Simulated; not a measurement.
Crystal: HgTe.

```
Hg Te
1.0
     4.65544    0.00000    0.00000
    -2.32772    4.03173    0.00000
     0.00000    0.00000   10.42319
Hg Te
3 3
Cartesian
  3.1837 0.0000 3.4744
  -1.5918 2.7571 6.9488
  0.7359 1.2746 0.0000
  2.3949 0.0000 8.6860
  -1.1974 2.0740 1.7372
  1.1303 1.9577 5.2116
```

Measurements of this composition are mostly on another form, of space group No. 216.

Program: an electronic-structure code. Alike in all runs: task band structure; potentials or basis built-in PAW; no spin polarisation; cell as given.

Q: Order these runs on this cell by their pressure, lowest first.
A. level LDA; k mesh 6 × 6 × 4; cutoff (eV) 420; smearing fixed; level lda; run kind scf
B. level r2SCAN; k mesh 7 × 7 × 3; cutoff (eV) 500; smearing fermi-dirac 0.05 eV; points for each segment of the path 14
C. level PBEsol; k mesh 7 × 7 × 3; cutoff (eV) 420; smearing fermi-dirac 0.05 eV; points for each segment of the path 14

A: A (-3.2 GPa), C (-1.7 GPa), B (-0.2 GPa).

Caveats: the PAW data sets come from PBE, with cores solved anew for the run's functional, which leaves a small shift of forces and pressure.

Not every run made on this cell is shown here.

Time and hardware: 3 timed runs behind this (inputs of 6 atoms) took 9.9 s to 3 min of wall time each, on 1 to 2 threads of AMD EPYC 7R13 (Zen 3) or Intel Xeon at 2.3 GHz. The hosts were shared, and the program was a development build.
